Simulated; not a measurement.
## K₃GaF₆, a database entry at a rescaled volume

```
K Ga F
1.0
     0.00000    4.40037    4.40037
     4.40037    0.00000    4.40037
     4.40037    4.40037    0.00000
K Ga F
3 1 6
Direct
  0.25000 0.25000 0.25000
  0.75000 0.75000 0.75000
  0.00000 0.00000 0.00000
  0.50000 0.50000 0.50000
  0.70980 0.29020 0.29020
  0.29020 0.70980 0.29020
  0.29020 0.70980 0.70980
  0.70980 0.29020 0.70980
  0.29020 0.29020 0.70980
  0.70980 0.70980 0.29020
```

Level: PBE, no spin polarisation; 420 eV; 5×5×5 Γ-centred mesh; fermi-dirac occupations (width 0.1464 eV); the program, fixed geometry.

(1) Is it stable against the elements?

(2) What is the band gap?

(3) Which atom feels the largest force, and which way?

(4) Give the Bader charges.

(5) What is the character of the valence top and the conduction bottom?

(6) Is the cell too large or too small?

(7) Describe some of the short contacts.

Origin: a database entry at a rescaled volume. Caveats: atoms or cell far from equilibrium.

Results:

(1) -2.75 eV an atom against the elements' usual phases (free molecules for gases, crystals otherwise, with no correction for O₂ or N₂), so it is bound against them; other compounds may still compete. Relaxing would lower it.

(2) The gap is 5.98 eV, direct at the points sampled.

(3) The largest is on F5 (and as large on other atoms): 1.60 eV/Å, components (-1.60, 0.00, 0.00). It makes 180° with the line to a nearest neighbour, Ga4 at 1.85 Å, pointing away from it.

(4) Bader charges in e: K +0.87 to +0.91, Ga +2.13, F -0.80. In the mean Ga gives up most and F takes most.

(5) Within 0.7 eV of the edges, the states project mainly on F p (97 %) below the gap and on K s (73 %) and F s (14 %) above it.

(6) The pressure is 4.6 GPa (compression positive), so with the atoms held at these fractions the cell would first expand; the forces are large, so a full relaxation may end otherwise.

(7) Ga–F at 1.85 Å: least valence density 0.71 e/Å³ and ELF 0.21 there. K–F at 2.55 Å: least valence density 0.15 e/Å³ and ELF 0.04 there, a closed-shell (ionic or weak) contact. Both are smooth PAW fields, read partly inside the augmentation spheres.

Timing: the run behind this (10 atoms in its input) needed 76 s of wall time on one thread (processor not recorded). The program was a development build.
